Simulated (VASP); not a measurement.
GaP: single point with PBE

The system is GaP.

```
Ga P
1.0
     3.84172    0.00000    0.00000
    -1.92086    3.32703    0.00000
     0.00000    0.00000    6.33293
Ga P
2 2
Direct
  0.33333 0.66667 0.00005
  0.66667 0.33333 0.50005
  0.33333 0.66667 0.37395
  0.66667 0.33333 0.87395
```

Measurements of this composition are mostly on another form, of space group No. 216.

```json
{
  "Program": "VASP 6.6.1",
  "Task": "single point",
  "Functional": "PBE",
  "Potentials or basis": "VASP PAW PBE potentials, release 64 (Ga_d, P)",
  "Cutoff": "520 eV",
  "k mesh": "8 × 8 × 4",
  "Occupations": "gaussian, width 0.028 eV",
  "Spin": "no spin polarisation"
}
```

| Property | Result |
| --- | --- |
| Pressure | 2.4 GPa |
| Band gap on the k mesh | 1.37 eV, direct |

Forces in eV/Å, atoms in the order of the input:
```
Ga   0.000  0.000  0.002
Ga   0.000  0.000  0.002
P    0.000  0.000 -0.002
P    0.000  0.000 -0.002
```

Levels at points of the mesh, in eV from the valence-band top:
```tsv
k point	band 16	band 17	band 18	band 19	band 20	band 21
(0.00, 0.00, 0.00)	-0.18	0.00	0.00	1.37	1.84	3.65
(0.50, 0.00, 0.00)	-2.75	-2.47	-1.21	1.53	2.87	3.80
(0.00, 0.00, 0.50)	-0.70	-0.70	-0.70	2.14	2.14	4.42
(0.50, 0.00, 0.50)	-2.18	-2.11	-2.11	1.69	1.69	3.04
```

Run time: 34 s on 1 thread of Intel(R) Xeon(R) Platinum 8488C (Sapphire Rapids) (shared host), peak memory 0.21 GiB.

A k mesh can miss the band edges. A hybrid or GW would open this gap; PBE tends to underestimate it.
